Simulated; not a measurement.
Calculation for TlI: DFT, PBE, PAW with the program's default frozen-core files, scalar-relativistic. This run: cell and atoms relaxed.

The cell is entry 9008795 of the Crystallography Open Database, unrelaxed.

Command: `dft run input.yaml --threads 1 --pin off --max-ram 2048MiB --backend cpu --events-out ev --progress --plain --runs-dir out` It took 8.5 s on 1 thread of Arm Neoverse V1, with other jobs on the host, peak memory 0.34 GiB.

```yaml
crystal:
  lattice:
    - [4.198, 0.0, 0.0]
    - [0.0, 4.198, 0.0]
    - [0.0, 0.0, 4.198]
  atoms:
    - { symbol: Tl, position: [0.0, 0.0, 0.0] }
    - { symbol: I, position: [0.5, 0.5, 0.5] }
kpoints:
  mp_grid: { grid: [7, 7, 7] }
scf:
  occupations: { method: fermi_dirac, width: 0.02 }
hamiltonian:
  xc: pbe
  pseudopotentials: { kind: paw }
output:
  forces: true
  stress: true
  write_density: true
  write_potential: true
  elf: true
  volumetric_format: npy
relax:
  f_tol: 0.005
  max_steps: 50
  cell: {}
```

Output:

```
Engine: dft
Pseudopotentials: kind: paw
Pseudopotential: Tl, paw, valence charge 13, recommended cutoff 420 eV (normal), Tl.paw
Pseudopotential: I, paw, valence charge 17, recommended cutoff 420 eV (normal), I.paw
Functional definition: PBE
  parameter kappa = 0.804
  parameter beta = 0.06672455060314922
  exchange = pbe_x(kappa = kappa, mu = beta*pi^2/3)
  correlation = pbe_c(beta = beta)
Crystal: 2 atoms, lattice volume = 73.982 Å³
Basis set: ecut = 420 eV, 1419 PW (Γ), exchange–correlation on 60×60×60 points (8 copies of the dense FFT grid, shifted against one another)
Bands: 19, of which v1, the nominal top of the filled ones, is band 15 counted from 1 (14 counted from 0)
Symmetry: 48 space group operations
Space group: Pm-3m (ITA 221), of the structure as read, at distance tolerance 4.2e-5 Å
k-points: 20 of 343
Non-local potential: Tl, projectors of the file, l = 0: 2, l = 1: 2, l = 2: 2, l = 3: 1
Non-local potential: I, projectors of the file, l = 0: 2, l = 1: 2, l = 2: 2, l = 3: 2
PAW form: soft (Blöchl's): semilocal exchange-correlation on the pseudo side does not see the compensation charge
PAW one-centre angular grid: Tl, 590 points (default); XC on 64 Gauss nodes
PAW one-centre angular grid: I, 590 points (default); XC on 64 Gauss nodes
Initial density: superposition of atomic densities (neutral atoms: chi_scale 0, normalization atom), corrected by the library's trained network
Initial wavefunctions: pseudopotential atomic-orbital guess
Functional: x = pbe(κ = 0.804, μ = 0.2195149727645171), c = pbe(β = 0.06672455060314922)
SCF iter   1: F=—  HF=-18958.306939 eV  |F-HF|=—  |Δ(HF+E_count)|=         —  Δρ=6.28e-4  dr2=5.01e-4  ethr=1.77e-3  ⟨swp⟩=7.0  Hψ=2053  notcnv=0
preconditioner: auto → Resta (q_TF=auto, 2.347 Å⁻¹)  ε∞=3.5  [insulator: Δε(μ)=1.917 eV  Ē_g=12.241 eV  σ=0.020 eV  W_gap=1.00  n_scr=18 (ndim 8)  ℏωp=19.3 eV  f_vac=0.000  D(μ)=0.00/eV (n_scr^D=0)  ε∞_Penn≈3.5]
SCF iter   2: F=—  HF=-18958.305605 eV  |F-HF|=—  |Δ(HF+E_count)|=   1.33e-3  Δρ=3.99e-4  dr2=1.95e-4  ethr=1.67e-6  ⟨swp⟩=3.0  Hψ=968  notcnv=0
SCF iter   3: F=—  HF=-18958.305618 eV  |F-HF|=—  |Δ(HF+E_count)|=   1.29e-5  Δρ=1.46e-4  dr2=1.40e-5  ethr=6.49e-7  ⟨swp⟩=2.0  Hψ=680  notcnv=0
SCF iter   4: F=—  HF=-18958.305642 eV  |F-HF|=—  |Δ(HF+E_count)|=   2.39e-5  Δρ=5.64e-5  dr2=2.14e-6  ethr=4.68e-8  ⟨swp⟩=2.0  Hψ=580  notcnv=0
iter 5 did not close the SCF: its close was put off for the readings that it lacked (scf_convergence_deferred on its scf_iter line)
SCF iter   5: F=-18958.305644 eV  HF=-18958.305644 eV  |F-HF|=3.44e-8  |Δ(HF+E_count)|=   1.83e-6  Δρ=1.21e-5  dr2=9.99e-8  ethr=7.12e-9  ⟨swp⟩=2.0  Hψ=680  notcnv=0
SCF iter   6: F=-18958.305644 eV  HF=-18958.305644 eV  |F-HF|=2.17e-9  |Δ(HF+E_count)|=   1.02e-8  Δρ=1.37e-6  dr2=1.17e-9  ethr=3.33e-10  ⟨swp⟩=6.6  Hψ=2356  notcnv=0
SCF 1 converged in 6 iterations: F = -18958.305644 eV  dr2 = 1.17e-9
  greatest PAW one-centre occupation: 0.999 electrons in one spin orbital (limit 2), on the I atom at site 1 (counted from 0), in its partial waves of l = 2
relax step   1: F+E_penalty+E_count = -18958.30564371 eV  Δ(F+E_penalty+E_count) = +0.000e0 eV  max|allowed force component| = 1.377e-29 eV/Å  Δτ_max = 0.0000 Å  P = +1.199 GPa  Ω = 73.982 Å³  (6 SCF iters, dr2 threshold 1.00e-7 eV, accepted)
Crystal: 2 atoms, lattice volume = 76.310 Å³
Basis set: ecut = 420 eV, 1503 PW (Γ), exchange–correlation on 60×60×60 points (8 copies of the dense FFT grid, shifted against one another)
Initial density: handed on by an earlier stage of this run
Initial wavefunctions: those handed on with the density
iter 1 solved again at ethr=1.11e-5 eV; its pass at ethr=3.10e-3 eV (dr2=3.33e-3 eV) is discarded
SCF iter   1: F=—  HF=-18958.319155 eV  |F-HF|=—  |Δ(HF+E_count)|=         —  Δρ=1.11e-3  dr2=3.36e-3  ethr=1.11e-5  ⟨swp⟩=2.0  Hψ=2436  notcnv=0
preconditioner: auto → Resta (q_TF=auto, 2.335 Å⁻¹)  ε∞=3.4  [insulator: Δε(μ)=2.068 eV  Ē_g=12.150 eV  σ=0.020 eV  W_gap=1.00  n_scr=18 (ndim 8)  ℏωp=19.0 eV  f_vac=0.000  D(μ)=0.00/eV (n_scr^D=0)  ε∞_Penn≈3.4]
SCF iter   2: F=—  HF=-18958.318092 eV  |F-HF|=—  |Δ(HF+E_count)|=   1.06e-3  Δρ=4.79e-4  dr2=5.94e-4  ethr=1.11e-5  ⟨swp⟩=2.2  Hψ=529  notcnv=0
SCF iter   3: F=—  HF=-18958.317876 eV  |F-HF|=—  |Δ(HF+E_count)|=   2.16e-4  Δρ=1.47e-4  dr2=2.34e-5  ethr=1.98e-6  ⟨swp⟩=2.0  Hψ=469  notcnv=0
SCF iter   4: F=—  HF=-18958.317873 eV  |F-HF|=—  |Δ(HF+E_count)|=   2.74e-6  Δρ=4.83e-5  dr2=2.53e-6  ethr=7.81e-8  ⟨swp⟩=2.6  Hψ=580  notcnv=0
SCF iter   5: F=-18958.317873 eV  HF=-18958.317873 eV  |F-HF|=6.59e-8  |Δ(HF+E_count)|=   2.77e-7  Δρ=8.06e-6  dr2=4.63e-8  ethr=6.67e-10  ⟨swp⟩=7.2  Hψ=2609  notcnv=0
SCF 2 converged in 5 iterations: F = -18958.317873 eV  dr2 = 4.63e-8
relax step   2: F+E_penalty+E_count = -18958.31787331 eV  Δ(F+E_penalty+E_count) = -1.223e-2 eV  max|allowed force component| = 2.518e-29 eV/Å  Δτ_max = 0.0000 Å  P = +0.554 GPa  Ω = 76.310 Å³  energy of the carried Pulay correction = -3.607e-4 eV  (5 SCF iters, dr2 threshold 2.00e-7 eV, accepted)
Crystal: 2 atoms, lattice volume = 78.427 Å³
Basis set: ecut = 420 eV, 1551 PW (Γ), exchange–correlation on 60×60×60 points (8 copies of the dense FFT grid, shifted against one another)
iter 1 solved again at ethr=9.03e-6 eV; its pass at ethr=3.10e-3 eV (dr2=2.71e-3 eV) is discarded
SCF iter   1: F=—  HF=-18958.322577 eV  |F-HF|=—  |Δ(HF+E_count)|=         —  Δρ=9.88e-4  dr2=2.74e-3  ethr=9.03e-6  ⟨swp⟩=2.0  Hψ=2465  notcnv=0
preconditioner: auto → Resta (q_TF=auto, 2.325 Å⁻¹)  ε∞=3.4  [insulator: Δε(μ)=2.132 eV  Ē_g=12.094 eV  σ=0.020 eV  W_gap=1.00  n_scr=18 (ndim 8)  ℏωp=18.8 eV  f_vac=0.000  D(μ)=0.00/eV (n_scr^D=0)  ε∞_Penn≈3.4]
SCF iter   2: F=—  HF=-18958.321710 eV  |F-HF|=—  |Δ(HF+E_count)|=   8.67e-4  Δρ=4.18e-4  dr2=4.69e-4  ethr=9.03e-6  ⟨swp⟩=2.3  Hψ=536  notcnv=0
SCF iter   3: F=—  HF=-18958.321540 eV  |F-HF|=—  |Δ(HF+E_count)|=   1.69e-4  Δρ=1.32e-4  dr2=1.94e-5  ethr=1.56e-6  ⟨swp⟩=2.0  Hψ=461  notcnv=0
SCF iter   4: F=—  HF=-18958.321538 eV  |F-HF|=—  |Δ(HF+E_count)|=   2.37e-6  Δρ=4.51e-5  dr2=2.33e-6  ethr=6.48e-8  ⟨swp⟩=2.9  Hψ=627  notcnv=0
[... lines left out ...]
SCF iter   1: F=—  HF=-18958.314314 eV  |F-HF|=—  |Δ(HF+E_count)|=         —  Δρ=7.12e-4  dr2=1.11e-5  ethr=3.08e-7  ⟨swp⟩=3.0  Hψ=3110  notcnv=0
preconditioner: auto → Resta (q_TF=auto, 2.323 Å⁻¹)  ε∞=3.4  [insulator: Δε(μ)=2.097 eV  Ē_g=12.102 eV  σ=0.020 eV  W_gap=1.00  n_scr=18 (ndim 8)  ℏωp=18.7 eV  f_vac=0.000  D(μ)=0.00/eV (n_scr^D=0)  ε∞_Penn≈3.4]
SCF iter   2: F=—  HF=-18958.320107 eV  |F-HF|=—  |Δ(HF+E_count)|=   5.79e-3  Δρ=3.58e-4  dr2=2.32e-6  ethr=3.70e-8  ⟨swp⟩=2.0  Hψ=574  notcnv=0
SCF iter   3: F=—  HF=-18958.322154 eV  |F-HF|=—  |Δ(HF+E_count)|=   2.05e-3  Δρ=5.47e-5  dr2=1.01e-7  ethr=7.75e-9  ⟨swp⟩=2.0  Hψ=580  notcnv=0
SCF iter   4: F=—  HF=-18958.322202 eV  |F-HF|=—  |Δ(HF+E_count)|=   4.76e-5  Δρ=4.57e-6  dr2=9.11e-9  ethr=3.38e-10  ⟨swp⟩=2.0  Hψ=680  notcnv=0
SCF iter   5: F=—  HF=-18958.322202 eV  |F-HF|=—  |Δ(HF+E_count)|=   2.02e-7  Δρ=1.13e-6  dr2=1.25e-9  ethr=3.04e-11  ⟨swp⟩=2.0  Hψ=580  notcnv=0
SCF iter   6: F=—  HF=-18958.322202 eV  |F-HF|=—  |Δ(HF+E_count)|=   2.59e-9  Δρ=2.00e-7  dr2=4.91e-11  ethr=4.16e-12  ⟨swp⟩=2.0  Hψ=580  notcnv=0
SCF iter   7: F=-18958.322202 eV  HF=-18958.322202 eV  |F-HF|=0.00e0  |Δ(HF+E_count)|=  4.37e-11  Δρ=6.40e-8  dr2=2.84e-12  ethr=1.00e-12  ⟨swp⟩=6.4  Hψ=1761  notcnv=0
SCF 5 converged in 7 iterations: F = -18958.322202 eV  dr2 = 2.84e-12
relax step   5: F+E_penalty+E_count = -18958.32220186 eV  Δ(F+E_penalty+E_count) = -6.468e-4 eV  max|allowed force component| = 3.550e-30 eV/Å  Δτ_max = 0.0000 Å  P = -0.001 GPa  Ω = 78.703 Å³  stress off target by 9.45e-4 GPa  SCF on the basis re-selected at this cell (its energy is not comparable with the rows above)  (7 SCF iters)
basis re-selected at this cell: Δ(F+E_penalty+E_count) = -6.468e-4 eV, ΔP = -0.005 GPa vs the last step (what re-selecting the basis moved, of the pressure what is left beyond the Pulay correction that the steps carried, after the strain that the cell walked since its last selection, with what the two solves' SCF thresholds leave and, on support functions, any second-order correction that the steps lacked; it is no measure of the basis error at this ecutwfc). This SCF's stress stands 9.45e-4 GPa from its target on what of the cell is left free (relax.cell.stress_tol is 5.00e-2 GPa) and its largest allowed force component is 3.55e-30 eV/Å (relax.f_tol is 5.00e-3 eV/Å): within both
SCF converged after 7 iterations
Free energy (F): -18958.322202 eV
Harris-Foulkes:  -18958.322202 eV  (|F-HF|=0.00e0)
Internal energy: -18958.322202 eV  (E = F + TS)
E sigma→0 (E₀):  -18958.322202 eV
Fermi energy:    6.425458 eV
--- Per-component energies (eV) ---
  E_band       = -412.209261
  E_kinetic    = 519.451491
  E_local      = -2975.542540  (includes V_loc(G=0)·N_el)
  E_nonlocal   = 226.951292
  E_hartree    = 1386.409584
  E_xc         = -358.731617
  E_vxc        = -270.184613  (∫ρ·V_xc dr)
  E_paw        = -14978.147004  (= ΣΔE_a)
  E_vpaw       = -685.704120  (= ΣTr[D̂ρ^β])
  E_aug_tail   = 0.000005  (compensation charges beyond the density's cutoff)
  E_ewald      = -2778.713413
  E_smearing   = -0.000000  (= −TS)
  E_closure    = -0.000000  (closes the sum)
  Σ components = -18958.322202   (vs F -18958.322202, Δ=0.00e0)
--- Forces (eV/Å), atoms counted from 1 ---
  atom   1  Tl    -0.00000000     0.00000000     0.00000000
  atom   2  I      0.00000000     0.00000000     0.00000000
  max |Σ_I F_I| component: 7.63e-30 eV/Å
--- Stress (GPa, compression-positive) ---
       -0.000945       0.000000      -0.000000
        0.000000      -0.000945       0.000000
       -0.000000       0.000000      -0.000945
  P = ⅓ Tr σ = -0.0009 GPa (-0.009 kbar)
--- Band table (eV; the first three rows and the last of 20) ---
  k-point 0: bands = ["-38.0979", "-38.0979", "-38.0979", "-38.0977", "-38.0977", "-6.0483", "-4.8267", "-4.8267", "-4.7380", "-4.7380", "-4.7380", "0.9997", "4.6107", "4.6107", "4.6107", "11.3529", "11.3529", "11.6744", "11.6744"]
  k-point 1: bands = ["-38.0979", "-38.0979", "-38.0979", "-38.0976", "-38.0976", "-5.9975", "-4.8259", "-4.8135", "-4.7438", "-4.7438", "-4.7375", "0.8400", "4.6311", "4.6987", "4.6987", "10.3308", "11.3774", "11.3774", "11.4717"]
  k-point 2: bands = ["-38.0980", "-38.0980", "-38.0979", "-38.0976", "-38.0974", "-5.8767", "-4.8239", "-4.7840", "-4.7566", "-4.7566", "-4.7365", "0.4689", "4.8304", "4.9150", "4.9150", "8.7626", "10.7285", "10.7285", "11.8067"]
  k-point 19: bands = ["-38.0981", "-38.0981", "-38.0981", "-38.0970", "-38.0970", "-5.4489", "-4.8001", "-4.8001", "-4.7593", "-4.7144", "-4.7144", "1.8343", "3.7752", "3.8632", "3.8632", "7.4753", "7.4753", "7.9189", "16.6162"]
--- Relaxed structure (4 steps of the walk, 4 accepted, 1 SCFs on fresh bases) ---
  F+E_penalty+E_count = -18958.32220186 eV   max|allowed force component| = 3.550e-30 eV/Å   (the final SCF, on the basis selected at the relaxed cell)
  cell:  # Å, volume = 78.7031 Å³
    - [4.2854581427546385, 1.7473801891263357e-33, 1.2839532962581572e-34]
    - [1.0893541247940301e-33, 4.2854581427546385, 6.419766481290786e-35]
    - [-2.5679065925163143e-34, 6.419766481290786e-35, 4.2854581427546385]
  atoms:
    - { symbol: Tl, position: [3.393648019843332e-45, -2.6881242902206366e-36, -2.8673325749724638e-36] }
    - { symbol: I, position: [0.5, 0.5, 0.5] }
```

Next run, as changes to the input before:

```diff
   lattice:
-    - [4.198, 0.0, 0.0]
-    - [0.0, 4.198, 0.0]
-    - [0.0, 0.0, 4.198]
+    - [4.2854581427, 0.0, 0.0]
+    - [0.0, 4.2854581427, 0.0]
+    - [0.0, 0.0, 4.2854581427]
   atoms:
   stress: true
+  eigenvalues: true
+  efg: { contact_densities: true }
+  populations: true
   write_density: true
   volumetric_format: npy
-relax:
-  f_tol: 0.005
-  max_steps: 50
-  cell: {}
```

Results part of the output:

```
SCF 1 converged in 6 iterations: F = -18958.322202 eV  dr2 = 7.31e-9
  greatest PAW one-centre occupation: 0.999 electrons in one spin orbital (limit 2), on the I atom at site 1 (counted from 0), in its partial waves of l = 2
SCF converged after 6 iterations
Free energy (F): -18958.322202 eV
Harris-Foulkes:  -18958.322202 eV  (|F-HF|=5.96e-9)
Internal energy: -18958.322202 eV  (E = F + TS)
E sigma→0 (E₀):  -18958.322202 eV
Fermi energy:    6.425420 eV
--- Per-component energies (eV) ---
  E_band       = -412.212725
  E_kinetic    = 519.451505
  E_local      = -2975.545635  (includes V_loc(G=0)·N_el)
  E_nonlocal   = 226.951901
  E_hartree    = 1386.412450
  E_xc         = -358.731657
  E_vxc        = -270.184639  (∫ρ·V_xc dr)
  E_paw        = -14978.147357  (= ΣΔE_a)
  E_vpaw       = -685.705644  (= ΣTr[D̂ρ^β])
  E_aug_tail   = 0.000005  (compensation charges beyond the density's cutoff)
  E_ewald      = -2778.713413
  E_smearing   = -0.000000  (= −TS)
  E_closure    = -0.000000  (closes the sum)
  Σ components = -18958.322202   (vs F -18958.322202, Δ=0.00e0)
--- Forces (eV/Å), atoms counted from 1 ---
  atom   1  Tl    -0.00000000     0.00000000    -0.00000000
  atom   2  I      0.00000000     0.00000000     0.00000000
  max |Σ_I F_I| component: 8.87e-30 eV/Å
--- Stress (GPa, compression-positive) ---
       -0.000959       0.000000       0.000000
        0.000000      -0.000959       0.000000
       -0.000000       0.000000      -0.000959
  P = ⅓ Tr σ = -0.0010 GPa (-0.010 kbar)
--- PAW observables at the nuclei: V_zz in 10²¹ V/m², potentials from the cell's mean, atoms counted from 1 ---
  atom   1  Tl V_zz =    -0.000000   η = 0.0000   by run symmetry: forbidden
            electrostatic potential = -17129.575368 V   contact ρ = 15284029.549378 e/Å³
  atom   2  I  V_zz =    -0.000000   η = 0.0000   by run symmetry: forbidden
            electrostatic potential = -8888.838080 V   contact ρ = 1603932.093659 e/Å³
--- Band table (eV; the first three rows and the last of 20) ---
  k-point 0: bands = ["-38.0982", "-38.0982", "-38.0982", "-38.0979", "-38.0979", "-6.0484", "-4.8268", "-4.8268", "-4.7381", "-4.7381", "-4.7381", "0.9997", "4.6107", "4.6107", "4.6107", "11.3529", "11.3529", "11.6744", "11.6744"]
  k-point 1: bands = ["-38.0982", "-38.0982", "-38.0982", "-38.0979", "-38.0978", "-5.9976", "-4.8259", "-4.8135", "-4.7438", "-4.7438", "-4.7376", "0.8400", "4.6310", "4.6987", "4.6987", "10.3308", "11.3774", "11.3774", "11.4716"]
  k-point 2: bands = ["-38.0982", "-38.0982", "-38.0982", "-38.0979", "-38.0976", "-5.8768", "-4.8239", "-4.7840", "-4.7567", "-4.7567", "-4.7365", "0.4689", "4.8304", "4.9149", "4.9149", "8.7626", "10.7285", "10.7285", "11.8067"]
  k-point 19: bands = ["-38.0984", "-38.0984", "-38.0984", "-38.0972", "-38.0972", "-5.4490", "-4.8002", "-4.8002", "-4.7593", "-4.7144", "-4.7144", "1.8343", "3.7752", "3.8631", "3.8631", "7.4752", "7.4752", "7.9188", "16.6162"]
--- Löwdin populations: 2 sites ---
  site symbol       q [e]
     0     Tl     12.8494
     1      I     17.1222
  spilling = 0.000946 (of n_electrons = 30.000000)
```

Next run (spin-orbit coupling on), as changes to the input before:

```diff
   mp_grid: { grid: [7, 7, 7] }
+  band_path:
+    path:
+      - [0.0, 0.0, 0.0]
+      - [0.0, 0.5, 0.0]
+      - [0.5, 0.5, 0.0]
+      - [0.0, 0.0, 0.0]
+      - [0.5, 0.5, 0.5]
+      - [0.0, 0.5, 0.0]
+      - [0.5, 0.5, 0.5]
+      - [0.5, 0.5, 0.0]
+    npoints: 8
 scf:
   xc: pbe
-  pseudopotentials: { kind: paw }
+  pseudopotentials: { kind: paw_fr }
 output:
   eigenvalues: true
-  efg: { contact_densities: true }
-  populations: true
-  write_density: true
-  write_potential: true
-  elf: true
-  volumetric_format: npy
+magnetization:
+  noncollinear: true
+  spin_orbit: true
```

Results part of the output:

```
SCF 1 converged in 9 iterations: F = -18997.044619 eV  dr2 = 4.42e-9
  greatest PAW one-centre occupation: 0.998 electrons in one spin orbital (limit 2), on the I atom at site 1 (counted from 0), in its partial waves of l = 2
NSCF: frozen V_eff on 57 k-points
SCF converged after 9 iterations
Magnetization: |M| = 0.0000 μB,  M = (+0.0000, +0.0000, +0.0000) μB
Absolute magnetization: 0.0000 μB (∫|m|)
  site 0: m = (+0.0000, +0.0000, +0.0000) μB, |m| = 0.0000 μB  (R = 1.53 Å)
  site 1: m = (+0.0000, +0.0000, +0.0000) μB, |m| = 0.0000 μB  (R = 1.53 Å)
Free energy (F): -18997.044619 eV
Harris-Foulkes:  -18997.044619 eV  (|F-HF|=1.38e-10)
Internal energy: -18997.044619 eV  (E = F + TS)
E sigma→0 (E₀):  -18997.044619 eV
Fermi energy:    6.165210 eV
--- Per-component energies (eV) ---
  E_band       = -412.111103
  E_kinetic    = 519.999967
  E_local      = -2973.845778  (includes V_loc(G=0)·N_el)
  E_nonlocal   = 226.672674
  E_hartree    = 1385.460309
  E_xc         = -358.741710
  E_vxc        = -270.397234  (∫ρ·V_xc dr)
  E_paw        = -15017.876672  (= ΣΔE_a)
  E_vpaw       = -685.464329  (= ΣTr[D̂ρ^β])
  E_aug_tail   = 0.000004  (compensation charges beyond the density's cutoff)
  E_ewald      = -2778.713413
  E_smearing   = -0.000000  (= −TS)
  E_closure    = -0.000000  (closes the sum)
  Σ components = -18997.044619   (vs F -18997.044619, Δ=0.00e0)
--- Forces (eV/Å), atoms counted from 1 ---
  atom   1  Tl     0.00000000     0.00000000     0.00000000
  atom   2  I      0.00000000    -0.00000000     0.00000000
  max |Σ_I F_I| component: 2.89e-30 eV/Å
--- Stress (GPa, compression-positive) ---
       -0.151703       0.000000       0.000000
        0.000000      -0.151703       0.000000
        0.000000       0.000000      -0.151703
  P = ⅓ Tr σ = -0.1517 GPa (-1.517 kbar)
--- Band table (eV; the first three rows and the last of 20) ---
  k-point 0: bands = ["-39.1304", "-39.1304", "-39.1304", "-39.1304", "-37.4183", "-37.4183", "-37.4182", "-37.4182", "-37.4182", "-37.4182", "-6.0714", "-6.0714", "-6.0352", "-6.0352", "-6.0352", "-6.0352", "-3.8662", "-3.8662", "-3.8662", "-3.8662", "-3.8049", "-3.8049", "1.0311", "1.0311", "3.8655", "3.8655", "4.8974", "4.8974", "4.8974", "4.8974", "10.1596", "10.1596", "11.3531", "11.3531", "11.3531", "11.3531", "12.2638", "12.2638"]
  k-point 1: bands = ["-39.1304", "-39.1304", "-39.1304", "-39.1304", "-37.4183", "-37.4183", "-37.4182", "-37.4182", "-37.4182", "-37.4182", "-6.0357", "-6.0357", "-6.0334", "-6.0334", "-6.0208", "-6.0208", "-3.8665", "-3.8665", "-3.8603", "-3.8603", "-3.8093", "-3.8093", "0.8656", "0.8656", "3.9489", "3.9489", "4.9259", "4.9259", "4.9885", "4.9885", "9.6240", "9.6240", "11.1362", "11.1362", "11.4711", "11.4711", "11.9191", "11.9191"]
  k-point 2: bands = ["-39.1304", "-39.1304", "-39.1303", "-39.1303", "-37.4184", "-37.4184", "-37.4182", "-37.4182", "-37.4181", "-37.4181", "-6.0366", "-6.0366", "-6.0290", "-6.0290", "-5.9012", "-5.9012", "-3.8679", "-3.8679", "-3.8471", "-3.8471", "-3.8185", "-3.8185", "0.4860", "0.4860", "4.1869", "4.1869", "5.1052", "5.1052", "5.2127", "5.2127", "8.4316", "8.4316", "10.2791", "10.2791", "11.1886", "11.1886", "11.8034", "11.8034"]
  k-point 19: bands = ["-39.1302", "-39.1302", "-39.1302", "-39.1302", "-37.4185", "-37.4185", "-37.4179", "-37.4179", "-37.4179", "-37.4179", "-6.0381", "-6.0381", "-6.0269", "-6.0269", "-5.4367", "-5.4367", "-3.8787", "-3.8787", "-3.8171", "-3.8171", "-3.8111", "-3.8111", "1.8720", "1.8720", "3.2626", "3.2626", "3.9894", "3.9894", "4.0871", "4.0871", "6.8518", "6.8518", "7.7590", "7.7590", "8.0663", "8.0663", "16.4838", "16.4838"]
```
